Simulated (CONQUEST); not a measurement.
ScF3 under changes of volume

One of the cells (16.150 Å³/atom); the others are scaled copies at fixed shape and fractional positions:

```
Sc F
1.0
     4.01245    0.00000    0.00000
     0.00000    4.01245    0.00000
     0.00000    0.00000    4.01245
Sc F
1 3
Direct
  0.00000 0.00000 0.00000
  0.50000 0.00000 0.00000
  0.00000 0.50000 0.00000
  0.00000 0.00000 0.50000
```

```yaml
Program: CONQUEST 1.3
Functional: PBEsol
Potentials_or_basis: PseudoDojo NC PBEsol, DZP, grid of 48 × 48 × 48 points
k_mesh: 7 × 7 × 7
Occupations: fermi-dirac, width 0.05 eV
Spin: no spin polarisation
```

| volume (Å³/atom) | energy over the lowest point (meV/atom) | pressure (GPa) | gap on the mesh (eV) |
| --- | --- | --- | --- |
| 15.181 | 28.84 | 8.7 | 6.33 |
| 15.504 | ? | ? | ? |
| 15.827 | 6.51 | 3.0 | 6.11 |
| 16.150 | 1.78 | 1.9 | 6.01 |
| 16.473 | 0.00 | -0.3 | 5.91 |
| 16.796 | 2.88 | -2.3 | 5.81 |
| 17.119 | 9.47 | -4.1 | 5.71 |

Question: What does the run at 15.504 Å³/atom give?

Answer: Energy over the lowest point 14.59 meV/atom; pressure 5.5 GPa; gap on the mesh 6.22 eV.

Worked out: A Birch-Murnaghan fit of order 3 (a polynomial in V^(-2/3)) to the other rows has its minimum at 16.41 Å³/atom with B0 = V·E''(V) = 100 GPa (rough, since the energies scatter). It gives 15.83 meV/atom at 15.504 Å³/atom, against the run's 14.59, and -dE/dV = 5.5 GPa, against 5.5. A straight line through the other rows of the gap, of slope -5.14 eV per unit of ln V, gives 6.22 eV, against the run's 6.22.

Energies are extrapolated to zero smearing.

Caveats: an odd mesh through Γ misses points on the zone boundary, where band edges often lie; the basis of atomic orbitals isn't converged, which shifts pressures, moduli and gaps.

Cost: 7 timed runs behind this (PBEsol equation of state) needed 2.5 to 3.3 min of wall time each (median 2.8 min), on one thread of AMD EPYC 7571. Launch command: `OMP_NUM_THREADS=1 Conquest`. The hosts were shared with other jobs, which can slow a run.
